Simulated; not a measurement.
The system is EuNi2As2.

```
Eu As Ni
1.0
    -2.04372    2.04372    5.06339
     2.04372   -2.04372    5.06339
     2.04372    2.04372   -5.06339
Eu As Ni
1 2 2
Cartesian
  0.0000 0.0000 0.0000
  0.0000 0.0000 3.6922
  0.0000 0.0000 6.4346
  2.0437 0.0000 2.5317
  0.0000 2.0437 2.5317
```

The cell is a database's computed one.

```yaml
Program: an electronic-structure code
Task: relaxation of cell and atoms
Functional: LDA
Potentials_or_basis: built-in PAW
Cutoff: "420 eV (not typed: the program's choice for these potentials)"
k_mesh: 9 × 9 × 9
Occupations: fermi-dirac, width 0.05 eV
Spin: collinear spin, ferromagnetic start
Starting_moments: "[7.0, 0.0, 0.0, 1.0, 1.0] μB"
```

At the start: volume 16.92 Å³/atom.

Q: Where does the relaxation end?

A: It ends after 5 steps and the volume is 15.68 Å³/atom (-7.3 %); space group I4/mmm (No. 139, to 0.05 Å); moment 6.74 μB per cell.

Step by step:
```csv
step,energy change (eV),largest force (eV/Å),volume (Å³)
1,0.0000,0.0874,84.59
2,-0.1447,0.2492,78.38
3,-0.1488,0.0421,78.59
4,-0.1491,0.0007,78.41
5,-0.1464,0.0013,78.41
```

Final structure:
```
CELL_PARAMETERS angstrom
-1.99611 1.99611 4.91986
1.99611 -1.99611 4.91986
1.99611 1.99611 -4.91986
ATOMIC_POSITIONS crystal
Eu 0.00000 0.00000 0.00000
As 0.36841 0.36841 0.00000
As 0.63159 0.63159 0.00000
Ni 0.25000 0.75000 0.50000
Ni 0.75000 0.25000 0.50000
```

Caveat: the plane-wave basis is chosen anew once the cell has moved, so the energies of steps on either side of that aren't comparable; without U or exact exchange the f levels are misplaced, which can close gaps and shift moments and volumes; the PAW data sets come from PBE, with cores solved anew for the run's functional, which leaves a small shift of forces and pressure.

Timing: the LDA cell relaxation behind this (5 atoms in its input) took 2.2 min (wall time) on 2 threads of Intel Xeon Platinum 8375C (Ice Lake), with a peak memory of 0.84 GiB. Launch command: `dft run input.yaml --threads 2 --pin off --max-ram 5632MiB --backend cpu --events-out ev --progress --plain --runs-dir out`. The host was shared, and the program was a development build.
